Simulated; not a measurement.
# ZrO2: a point defect seen from the nuclei (Te on an O site)

Wanted: the field gradients around Te on an O site in ZrO2, cell charge 0, before and after the neighbours move. The cell is a supercell built from a computed entry of the Materials Project. Planned: a single point, then a relaxation.

Program: an electronic-structure code. Level of theory: DFT, PBE, plane-wave PAW, default files, scalar-relativistic. These are calculated values, not measurements.

## (1) The structure to begin with

Symmetry: F-43m, No. 216, cubic system. Conventional cell: a = 10.180 Å, b = 10.180 Å, c = 10.180 Å, α = 90.00°, β = 90.00°, γ = 90.00°. Zr (site symmetry 3m) has 7 O at 2.20 Å and 1 Te at 2.20 Å as nearest neighbours. Around Zr (site symmetry 3m) lie 8 O at 2.20 Å. Te (site symmetry -43m) has 4 Zr at 2.20 Å as nearest neighbours. Around O (site symmetry 2mm) lie 4 Zr at 2.20 Å. Around O (site symmetry -43m) lie 4 Zr at 2.20 Å.

Coordinates:

```cif
data_structure
_symmetry_space_group_name_H-M 'F-43m'
_symmetry_Int_Tables_number 216
_cell_length_a 10.1803
_cell_length_b 10.1803
_cell_length_c 10.1803
_cell_angle_alpha 90.000
_cell_angle_beta 90.000
_cell_angle_gamma 90.000
_cell_volume 1055.07
loop_
_atom_site_label
_atom_site_type_symbol
_atom_site_symmetry_multiplicity
_atom_site_Wyckoff_symbol
_atom_site_fract_x
_atom_site_fract_y
_atom_site_fract_z
_atom_site_occupancy
Zr1 Zr 16 e 0.37500 0.12500 0.37500 1
Zr2 Zr 16 e 0.37500 0.37500 0.62500 1
Te1 Te 4 a 0.50000 0.50000 0.00000 1
O1 O 24 g 0.75000 0.50000 0.25000 1
O2 O 4 b 0.50000 0.50000 0.50000 1
O3 O 4 d 0.75000 0.25000 0.25000 1
O4 O 24 f 0.00000 0.25000 0.50000 1
O5 O 4 c 0.75000 0.25000 0.75000 1
```

Atom 9 of the input is the impurity.

## (2) Single point at the given positions

File input.yaml:

```yaml
crystal:
  lattice:
    - [0.0, 5.0901454116, 5.0901454116]
    - [5.0901454116, 0.0, 5.0901454116]
    - [5.0901454116, 5.0901454116, 0.0]
  atoms:
    - { symbol: Zr, position: [0.0, 0.0, 0.0] }
    - { symbol: Zr, position: [0.0, 0.0, 0.5] }
    - { symbol: Zr, position: [0.0, 0.5, 0.0] }
    - { symbol: Zr, position: [0.0, 0.5, 0.5] }
    - { symbol: Zr, position: [0.5, 0.0, 0.0] }
    - { symbol: Zr, position: [0.5, 0.0, 0.5] }
    - { symbol: Zr, position: [0.5, 0.5, 0.0] }
    - { symbol: Zr, position: [0.5, 0.5, 0.5] }
    - { symbol: Te, position: [0.125, 0.125, 0.125] }
    - { symbol: O, position: [0.125, 0.125, 0.625] }
    - { symbol: O, position: [0.125, 0.625, 0.125] }
    - { symbol: O, position: [0.125, 0.625, 0.625] }
    - { symbol: O, position: [0.625, 0.125, 0.125] }
    - { symbol: O, position: [0.625, 0.125, 0.625] }
    - { symbol: O, position: [0.625, 0.625, 0.125] }
    - { symbol: O, position: [0.625, 0.625, 0.625] }
    - { symbol: O, position: [0.375, 0.375, 0.375] }
    - { symbol: O, position: [0.375, 0.375, 0.875] }
    - { symbol: O, position: [0.375, 0.875, 0.375] }
    - { symbol: O, position: [0.375, 0.875, 0.875] }
    - { symbol: O, position: [0.875, 0.375, 0.375] }
    - { symbol: O, position: [0.875, 0.375, 0.875] }
    - { symbol: O, position: [0.875, 0.875, 0.375] }
    - { symbol: O, position: [0.875, 0.875, 0.875] }
kpoints:
  mp_grid: { grid: [3, 3, 3] }
scf:
  occupations: { method: fermi_dirac, width: 0.01 }
hamiltonian:
  xc: pbe
  pseudopotentials: { kind: paw }
output:
  forces: true
  stress: true
  populations: true
  efg:
    quadrupole_moments_barn: { Zr: -0.176, O: -0.02558 }
    contact_densities: true
```

Command:

```console
> dft run input.yaml --threads 1 --pin off --max-ram 2560MiB --backend cpu --events-out ev --progress --plain --runs-dir out
```

Standard output:

```text
Warning: RAYON_NUM_THREADS=1 ignored (pool sized by the plan → 1); use --threads N
Zr, Te: output.efg is read without spin–orbit coupling, which moves field gradients at and beside such atoms by some per cent and up to a factor of two; PAW files take it under magnetization.noncollinear and magnetization.spin_orbit
Engine: dft, x86_64-unknown-linux-gnu
Pseudopotentials: kind: paw
Pseudopotential: Zr, paw, valence charge 12, recommended cutoff 420 eV (normal), Zr.paw
Pseudopotential: Te, paw, valence charge 16, recommended cutoff 420 eV (normal), Te.paw
Pseudopotential: O, paw, valence charge 6, recommended cutoff 420 eV (normal), O.paw
Functional definition: PBE
  parameter kappa = 0.804
  parameter beta = 0.06672455060314922
  exchange = pbe_x(kappa = kappa, mu = beta*pi^2/3)
  correlation = pbe_c(beta = beta)
Crystal: 24 atoms, lattice volume = 263.767 Å³
Basis set: ecut = 420 eV, 5065 PW (Γ), exchange–correlation on 100×100×100 points (8 copies of the dense FFT grid, shifted against one another)
Bands: 125, of which v1, the nominal top of the filled ones, is band 101 counted from 1 (100 counted from 0)
Symmetry: 24 space group operations
Space group: F-43m (ITA 216), of the structure as read, at distance tolerance 6.4e-5 Å
k-points: 4 of 27 (time reversal used)
Non-local potential: Zr, projectors of the file, l = 0: 3, l = 1: 2, l = 2: 2, l = 3: 2
Non-local potential: Te, projectors of the file, l = 0: 2, l = 1: 2, l = 2: 2, l = 3: 2
Non-local potential: O, projectors of the file, l = 0: 2, l = 1: 2, l = 2: 1
PAW form: soft (Blöchl's): semilocal exchange-correlation on the pseudo side does not see the compensation charge
PAW one-centre angular grid: Zr, 590 points (default); XC on 64 Gauss nodes
PAW one-centre angular grid: Te, 590 points (default); XC on 64 Gauss nodes
PAW one-centre angular grid: O, 110 points (default); XC on 64 Gauss nodes
Initial density: superposition of atomic densities (neutral atoms: chi_scale 0, normalization atom), corrected by the library's trained network
Initial wavefunctions: pseudopotential atomic-orbital guess
Functional: x = pbe(κ = 0.804, μ = 0.2195149727645171), c = pbe(β = 0.06672455060314922)
SCF iter   1: F=—  HF=-48983.072810 eV  |F-HF|=—  |Δ(HF+E_count)|=         —  Δρ=6.26e-3  dr2=1.27e-1  ethr=1.77e-3  ⟨swp⟩=6.8  Hψ=1898  notcnv=0  defer=19
preconditioner: auto → Resta (q_TF=auto, 2.610 Å⁻¹)  ε∞=4.4  [insulator: Δε(μ)=2.323 eV  Ē_g=16.409 eV  σ=0.010 eV  W_gap=1.00  n_scr=64 (ndim 8)  ℏωp=30.3 eV  f_vac=0.020  D(μ)=0.00/eV (n_scr^D=0)  ε∞_Penn≈4.4]
SCF iter   2: F=—  HF=-48983.051950 eV  |F-HF|=—  |Δ(HF+E_count)|=   2.09e-2  Δρ=3.26e-3  dr2=1.65e-2  ethr=6.27e-5  ⟨swp⟩=2.0  Hψ=767  notcnv=0  defer=73
SCF iter   3: F=—  HF=-48983.051313 eV  |F-HF|=—  |Δ(HF+E_count)|=   6.37e-4  Δρ=1.38e-3  dr2=4.86e-3  ethr=8.17e-6  ⟨swp⟩=2.0  Hψ=690  notcnv=0  defer=73
SCF iter   4: F=—  HF=-48983.051496 eV  |F-HF|=—  |Δ(HF+E_count)|=   1.83e-4  Δρ=3.63e-4  dr2=2.27e-4  ethr=2.41e-6  ⟨swp⟩=2.0  Hψ=802  notcnv=0  defer=73
SCF iter   5: F=—  HF=-48983.051490 eV  |F-HF|=—  |Δ(HF+E_count)|=   5.85e-6  Δρ=1.79e-4  dr2=8.02e-5  ethr=1.12e-7  ⟨swp⟩=2.0  Hψ=681  notcnv=0  defer=73
SCF iter   6: F=—  HF=-48983.051947 eV  |F-HF|=—  |Δ(HF+E_count)|=   4.57e-4  Δρ=4.40e-5  dr2=4.66e-6  ethr=3.97e-8  ⟨swp⟩=2.0  Hψ=658  notcnv=0  defer=73
SCF iter   7: F=—  HF=-48983.051949 eV  |F-HF|=—  |Δ(HF+E_count)|=   1.53e-6  Δρ=2.14e-5  dr2=1.08e-6  ethr=2.31e-9  ⟨swp⟩=2.0  Hψ=657  notcnv=0  defer=73
SCF iter   8: F=—  HF=-48983.051949 eV  |F-HF|=—  |Δ(HF+E_count)|=   1.07e-7  Δρ=9.13e-6  dr2=1.98e-7  ethr=5.36e-10  ⟨swp⟩=2.0  Hψ=683  notcnv=0  defer=73
SCF iter   9: F=-48983.051949 eV  HF=-48983.051949 eV  |F-HF|=2.10e-8  |Δ(HF+E_count)|=   3.93e-8  Δρ=2.24e-6  dr2=1.34e-8  ethr=4.95e-11  ⟨swp⟩=11.8  Hψ=2186  notcnv=0
SCF 1 converged in 9 iterations: F = -48983.051949 eV  dr2 = 1.34e-8
SCF converged after 9 iterations
Free energy (F): -48983.051949 eV
Harris-Foulkes:  -48983.051949 eV  (|F-HF|=2.10e-8)
Internal energy: -48983.051949 eV  (E = F + TS)
E sigma→0 (E₀):  -48983.051949 eV
Fermi energy:    15.273682 eV
--- Per-component energies (eV) ---
  E_band       = -469.334927
  E_kinetic    = 5569.243011
  E_local      = -9750.780749  (includes V_loc(G=0)·N_el)
  E_nonlocal   = 1022.446865
  E_hartree    = 3667.291477
  E_xc         = -2565.330719
  E_vxc        = -3098.360726  (∫ρ·V_xc dr)
  E_paw        = -30658.718182  (= ΣΔE_a)
  E_vpaw       = -1546.504878  (= ΣTr[D̂ρ^β])
  E_aug_tail   = 0.037470  (compensation charges beyond the density's cutoff)
  E_ewald      = -16267.241122
  E_smearing   = -0.000000  (= −TS)
  E_closure    = 0.000000  (closes the sum)
  Σ components = -48983.051949   (vs F -48983.051949, Δ=0.00e0)
--- Forces (eV/Å), atoms counted from 1 ---
  atom   1  Zr    -8.02360403    -8.02360403    -8.02360403
  atom   2  Zr     8.02360403     8.02360403    -8.02360403
  atom   3  Zr     8.02360403    -8.02360403     8.02360403
  atom   4  Zr    -0.10004802     0.10004802     0.10004802
  atom   5  Zr    -8.02360403     8.02360403     8.02360403
  atom   6  Zr     0.10004802    -0.10004802     0.10004802
  atom   7  Zr     0.10004802     0.10004802    -0.10004802
  atom   8  Zr    -0.10004802    -0.10004802    -0.10004802
  atom   9  Te    -0.00000000     0.00000000    -0.00000000
  atom  10  O     -0.00000000     0.00000000     0.22078258
  atom  11  O     -0.00000000     0.22078258     0.00000000
  atom  12  O     -0.22078258     0.00000000    -0.00000000
  atom  13  O      0.22078258     0.00000000     0.00000000
  atom  14  O     -0.00000000    -0.22078258     0.00000000
  atom  15  O     -0.00000000     0.00000000    -0.22078258
  atom  16  O      0.00000000     0.00000000     0.00000000
  atom  17  O      0.00000000    -0.00000000     0.00000000
  atom  18  O      0.00000000    -0.00000000     1.30357592
  atom  19  O      0.00000000     1.30357592     0.00000000
  atom  20  O     -1.30357592    -0.00000000    -0.00000000
  atom  21  O      1.30357592    -0.00000000    -0.00000000
  atom  22  O      0.00000000    -1.30357592     0.00000000
  atom  23  O      0.00000000    -0.00000000    -1.30357592
  atom  24  O     -0.00000000     0.00000000    -0.00000000
  max |Σ_I F_I| component: 3.78e-15 eV/Å
--- Stress (GPa, compression-positive) ---
       35.087241      -0.000000      -0.000000
       -0.000000      35.087241       0.000000
       -0.000000       0.000000      35.087241
  P = ⅓ Tr σ = 35.0872 GPa (350.872 kbar)
--- PAW observables at the nuclei: V_zz in 10²¹ V/m², potentials from the cell's mean, atoms counted from 1 ---
  atom   1  Zr V_zz =    -3.296380   η = 0.0000   by run symmetry: allowed   C_q = +14.0283 MHz
            electrostatic potential = -5928.777726 V   contact ρ = 490525.814016 e/Å³
  atom   2  Zr V_zz =    -3.296380   η = 0.0000   by run symmetry: allowed   C_q = +14.0283 MHz
            electrostatic potential = -5928.777726 V   contact ρ = 490525.814016 e/Å³
  atom   3  Zr V_zz =    -3.296380   η = 0.0000   by run symmetry: allowed   C_q = +14.0283 MHz
            electrostatic potential = -5928.777726 V   contact ρ = 490525.814016 e/Å³
  atom   4  Zr V_zz =    +0.046865   η = 0.0000   by run symmetry: allowed   C_q = -0.1994 MHz
            electrostatic potential = -5927.936357 V   contact ρ = 490526.446197 e/Å³
  atom   5  Zr V_zz =    -3.296380   η = 0.0000   by run symmetry: allowed   C_q = +14.0283 MHz
            electrostatic potential = -5928.777726 V   contact ρ = 490525.814016 e/Å³
  atom   6  Zr V_zz =    +0.046865   η = 0.0000   by run symmetry: allowed   C_q = -0.1994 MHz
            electrostatic potential = -5927.936357 V   contact ρ = 490526.446197 e/Å³
  atom   7  Zr V_zz =    +0.046865   η = 0.0000   by run symmetry: allowed   C_q = -0.1994 MHz
            electrostatic potential = -5927.936357 V   contact ρ = 490526.446197 e/Å³
  atom   8  Zr V_zz =    +0.046865   η = 0.0000   by run symmetry: allowed   C_q = -0.1994 MHz
            electrostatic potential = -5927.936357 V   contact ρ = 490526.446197 e/Å³
  atom   9  Te V_zz =    +0.000000   η = 0.0000   by run symmetry: forbidden
            electrostatic potential = -8654.172086 V   contact ρ = 1468759.741391 e/Å³
  atom  10  O  V_zz =    -0.112830   η = 0.7496   by run symmetry: allowed   C_q = +0.0698 MHz
            electrostatic potential = -630.657018 V   contact ρ = 2156.716329 e/Å³
  atom  11  O  V_zz =    -0.112830   η = 0.7496   by run symmetry: allowed   C_q = +0.0698 MHz
            electrostatic potential = -630.657018 V   contact ρ = 2156.716329 e/Å³
  atom  12  O  V_zz =    -0.112830   η = 0.7496   by run symmetry: allowed   C_q = +0.0698 MHz
            electrostatic potential = -630.657018 V   contact ρ = 2156.716329 e/Å³
  atom  13  O  V_zz =    -0.112830   η = 0.7496   by run symmetry: allowed   C_q = +0.0698 MHz
            electrostatic potential = -630.657018 V   contact ρ = 2156.716329 e/Å³
  atom  14  O  V_zz =    -0.112830   η = 0.7496   by run symmetry: allowed   C_q = +0.0698 MHz
            electrostatic potential = -630.657018 V   contact ρ = 2156.716329 e/Å³
  atom  15  O  V_zz =    -0.112830   η = 0.7496   by run symmetry: allowed   C_q = +0.0698 MHz
            electrostatic potential = -630.657018 V   contact ρ = 2156.716329 e/Å³
  atom  16  O  V_zz =    -0.000000   η = 0.0000   by run symmetry: forbidden   C_q = +0.0000 MHz
            electrostatic potential = -630.539900 V   contact ρ = 2156.678191 e/Å³
  atom  17  O  V_zz =    -0.000000   η = 0.0000   by run symmetry: forbidden   C_q = +0.0000 MHz
            electrostatic potential = -630.616540 V   contact ρ = 2156.679326 e/Å³
  atom  18  O  V_zz =    +0.865545   η = 0.1542   by run symmetry: allowed   C_q = -0.5354 MHz
            electrostatic potential = -630.544399 V   contact ρ = 2156.916296 e/Å³
  atom  19  O  V_zz =    +0.865545   η = 0.1542   by run symmetry: allowed   C_q = -0.5354 MHz
            electrostatic potential = -630.544399 V   contact ρ = 2156.916296 e/Å³
  atom  20  O  V_zz =    +0.865545   η = 0.1542   by run symmetry: allowed   C_q = -0.5354 MHz
            electrostatic potential = -630.544399 V   contact ρ = 2156.916296 e/Å³
  atom  21  O  V_zz =    +0.865545   η = 0.1542   by run symmetry: allowed   C_q = -0.5354 MHz
            electrostatic potential = -630.544399 V   contact ρ = 2156.916296 e/Å³
  atom  22  O  V_zz =    +0.865545   η = 0.1542   by run symmetry: allowed   C_q = -0.5354 MHz
            electrostatic potential = -630.544399 V   contact ρ = 2156.916296 e/Å³
  atom  23  O  V_zz =    +0.865545   η = 0.1542   by run symmetry: allowed   C_q = -0.5354 MHz
            electrostatic potential = -630.544399 V   contact ρ = 2156.916296 e/Å³
  atom  24  O  V_zz =    -0.000000   η = 0.0000   by run symmetry: forbidden   C_q = +0.0000 MHz
            electrostatic potential = -631.027696 V   contact ρ = 2157.649966 e/Å³
--- Band table (eV) ---
  k-point 0: bands = ["-34.6940", "-34.6603", "-34.6603", "-34.6603", "-34.4734", "-34.4482", "-34.4482", "-34.4482", "-23.0702", "-23.0702", "-23.0702", "-22.9066", "-22.9066", "-13.7813", "-13.2466", "-13.1993", "-13.1993", "-13.1993", "-13.1813", "-13.1813", "-12.8551", "-12.8551", "-12.8551", "-12.6711", "-12.6711", "-12.6711", "-12.6074", "-12.6074", "-12.6074", "-12.4402", "-12.4402", "-12.3936", "-12.3936", "-12.3936", "-12.3784", "-12.3784", "-12.3784", "-4.8764", "-3.9865", "-3.9865", "-3.9865", "-3.7441", "-3.5947", "-3.5947", "-3.0070", "-2.7404", "-2.7404", "-2.7074", "-2.6738", "-2.6738", "-2.6738", "-2.3898", "2.8801", "7.0748", "7.0748", "7.0748", "7.9895", "7.9895", "7.9895", "8.8416", "8.8416", "9.0518", "9.0518", "9.0518", "9.1088", "9.1088", "9.1088", "10.1432", "10.1432", "10.1432", "10.1731", "10.1731", "10.1731", "10.7807", "10.7807", "10.7807", "10.9137", "10.9510", "10.9510", "10.9510", "11.1215", "11.5445", "11.5445", "11.6842", "11.6842", "11.6842", "11.7540", "11.7540", "11.7540", "11.7982", "11.7982", "11.7982", "12.3052", "12.3052", "12.3052", "12.9694", "12.9694", "12.9694", "14.1277", "14.1277", "14.1277", "16.4156", "16.4156", "16.8163", "16.8163", "16.8163", "16.9631", "16.9631", "16.9631", "17.2482", "17.2482", "17.2482", "17.2905", "17.2905", "17.9170", "17.9170", "17.9170", "19.1103", "19.1103", "19.1111", "19.3222", "19.3222", "19.3222", "19.3509", "20.6042"]
  k-point 1: bands = ["-34.6875", "-34.6660", "-34.6601", "-34.6601", "-34.4699", "-34.4526", "-34.4484", "-34.4484", "-23.0710", "-23.0703", "-23.0703", "-22.9066", "-22.9066", "-13.6770", "-13.1718", "-13.1282", "-13.1282", "-13.1072", "-13.0936", "-13.0936", "-12.9188", "-12.8621", "-12.8621", "-12.7425", "-12.7425", "-12.7306", "-12.6638", "-12.6141", "-12.6141", "-12.5485", "-12.5002", "-12.5002", "-12.4133", "-12.4133", "-12.4054", "-12.4054", "-12.3862", "-4.5081", "-3.9909", "-3.7248", "-3.7248", "-3.5517", "-3.4696", "-3.4696", "-3.0126", "-2.9406", "-2.9406", "-2.9048", "-2.8477", "-2.8477", "-2.7739", "-2.6175", "2.6979", "7.6053", "7.6053", "7.6651", "8.2600", "8.2600", "8.6102", "8.6102", "8.6142", "8.8413", "8.8525", "8.8525", "9.2699", "9.2699", "9.3521", "9.7283", "9.7283", "9.7558", "9.8401", "9.8401", "9.8829", "9.9481", "9.9481", "10.0330", "10.3013", "11.3330", "11.5112", "11.5112", "11.6510", "11.6510", "11.7083", "11.7641", "11.7767", "11.7958", "11.7958", "11.9545", "11.9545", "12.0641", "12.0641", "12.0666", "12.2405", "12.2405", "12.2686", "12.5337", "12.5337", "12.6153", "13.5475", "13.6164", "13.6164", "16.8777", "16.8777", "16.9703", "17.0039", "17.0039", "17.2637", "17.3562", "17.3562", "17.4232", "17.4232", "17.5034", "17.5034", "17.5232", "17.8165", "17.8229", "17.8229", "19.3520", "19.3871", "19.3871", "19.5418", "19.5418", "19.5481", "19.7218", "20.3404"]
  k-point 2: bands = ["-34.6847", "-34.6679", "-34.6603", "-34.6603", "-34.4680", "-34.4554", "-34.4482", "-34.4482", "-23.0712", "-23.0703", "-23.0703", "-22.9066", "-22.9066", "-13.6306", "-13.1658", "-13.1180", "-13.0685", "-13.0685", "-13.0521", "-13.0362", "-12.9710", "-12.8660", "-12.8660", "-12.7901", "-12.7527", "-12.7251", "-12.7251", "-12.6181", "-12.6181", "-12.5757", "-12.5664", "-12.4379", "-12.4379", "-12.4363", "-12.4147", "-12.4147", "-12.4129", "-4.3660", "-3.7238", "-3.7238", "-3.7125", "-3.5160", "-3.4382", "-3.3946", "-3.2163", "-3.0210", "-2.9233", "-2.9233", "-2.9189", "-2.9149", "-2.8159", "-2.6976", "2.6469", "7.6462", "7.6462", "8.0152", "8.3204", "8.3204", "8.4953", "8.6776", "8.6776", "8.7119", "9.1345", "9.2059", "9.2494", "9.2494", "9.3288", "9.3288", "9.4907", "9.5152", "9.5152", "10.2353", "10.3449", "10.3449", "10.4422", "10.5145", "10.5346", "10.8599", "10.9647", "11.0121", "11.0683", "11.0683", "11.2169", "11.3285", "11.3285", "11.3662", "11.3732", "11.5534", "11.9203", "12.0256", "12.0256", "12.4953", "12.4953", "12.6069", "12.6707", "12.6707", "12.9790", "12.9790", "13.4956", "14.0126", "14.0126", "16.6900", "16.7638", "16.7638", "16.9666", "17.1112", "17.1656", "17.2837", "17.3988", "17.5073", "17.5073", "17.7469", "17.7899", "17.8203", "17.8203", "17.9239", "17.9239", "19.3115", "19.3259", "19.4507", "19.5763", "19.5763", "19.7916", "19.9870", "20.2021"]
  k-point 3: bands = ["-34.6802", "-34.6721", "-34.6605", "-34.6601", "-34.4652", "-34.4585", "-34.4484", "-34.4481", "-23.0714", "-23.0704", "-23.0703", "-22.9066", "-22.9066", "-13.5760", "-13.1743", "-13.0702", "-13.0393", "-12.9983", "-12.9963", "-12.9655", "-12.9482", "-12.9142", "-12.8891", "-12.8310", "-12.8242", "-12.8097", "-12.7194", "-12.6495", "-12.6183", "-12.6174", "-12.5266", "-12.4968", "-12.4633", "-12.4370", "-12.4201", "-12.4163", "-12.4124", "-4.0401", "-3.8379", "-3.7807", "-3.4433", "-3.4143", "-3.3951", "-3.3143", "-3.2216", "-3.1334", "-3.0753", "-2.9960", "-2.9916", "-2.9813", "-2.8887", "-2.7745", "2.5905", "7.9357", "8.1018", "8.1162", "8.4688", "8.6159", "8.6273", "8.7313", "8.7388", "8.8143", "8.8465", "8.9088", "9.0047", "9.0343", "9.2258", "9.2711", "9.5841", "9.6982", "9.7461", "9.8070", "9.8599", "10.1057", "10.2804", "10.3299", "10.3341", "10.5198", "10.6434", "10.7172", "11.1181", "11.2314", "11.2660", "11.3754", "11.5663", "11.5924", "11.8549", "11.9928", "12.2298", "12.2632", "12.3180", "12.4192", "12.4626", "12.5034", "12.5341", "12.5603", "12.7445", "12.8122", "13.4583", "13.6569", "13.8264", "16.8457", "16.8982", "16.9942", "17.0604", "17.0955", "17.1935", "17.4720", "17.5461", "17.5496", "17.6681", "17.6765", "17.7110", "17.7134", "17.8050", "17.9245", "17.9938", "19.4764", "19.5242", "19.7963", "19.8599", "19.8837", "19.9814", "20.0434", "20.1580"]
--- Löwdin populations: 24 sites ---
  site symbol       q [e]
     0     Zr     10.9128
     1     Zr     10.9128
     2     Zr     10.9128
     3     Zr     10.5250
     4     Zr     10.9128
     5     Zr     10.5250
     6     Zr     10.5250
     7     Zr     10.5250
     8     Te     15.0668
     9      O      6.6797
    10      O      6.6797
    11      O      6.6797
    12      O      6.6797
    13      O      6.6797
    14      O      6.6797
    15      O      6.6849
    16      O      6.6860
    17      O      6.6964
    18      O      6.6964
    19      O      6.6964
    20      O      6.6964
    21      O      6.6964
    22      O      6.6964
    23      O      6.6501
  spilling = 0.004478 (of n_electrons = 202.000000)
```

Run time: 30 s. Hardware: 1 thread of Intel Xeon Platinum 8488C (Sapphire Rapids), shared host; peak memory 0.71 GiB.

At the end: gap on the mesh 2.29 eV, largest force 13.897 eV/Å, pressure 35.1 GPa.

Like atoms gathered into sites:

```
site              atoms  distance from the defect (Å)  V_zz (10²¹ V/m²)     η      C_Q (MHz)
  Te                  9                          0.00              0.00     –              –
 Zr1         1, 2, 3, 5                          2.20             -3.30  0.00    14.0 (⁹¹Zr)
 O18  18, 19, 20, 21, …                          2.55              0.87  0.15   -0.535 (¹⁷O)
 O10  10, 11, 12, 13, …                          3.60             -0.11  0.75    0.070 (¹⁷O)
 Zr4         4, 6, 7, 8                          4.22             0.047  0.00  -0.199 (⁹¹Zr)
 O17                 17                          4.41              0.00     –        0 (¹⁷O)
 O24                 24                          4.41              0.00     –        0 (¹⁷O)
 O16                 16                          5.09              0.00     –        0 (¹⁷O)
```

V_zz is the principal component of the electric field gradient with the largest magnitude, η = (V_xx − V_yy)/V_zz and C_Q = eQV_zz/h. Q values from Pyykkö, Mol. Phys. 116, 1328 (2018). A dash under C_Q marks elements without a common quadrupolar isotope.

Direction of the V_zz axis (Cartesian unit vector):

```csv
site,atom,x,y,z
Zr1,1,0.58,0.58,0.58
Zr4,4,-0.58,0.58,0.58
O10,10,0.00,0.00,1.00
O18,18,0.00,0.00,1.00
```

(Part 1 of 2 ends here.)
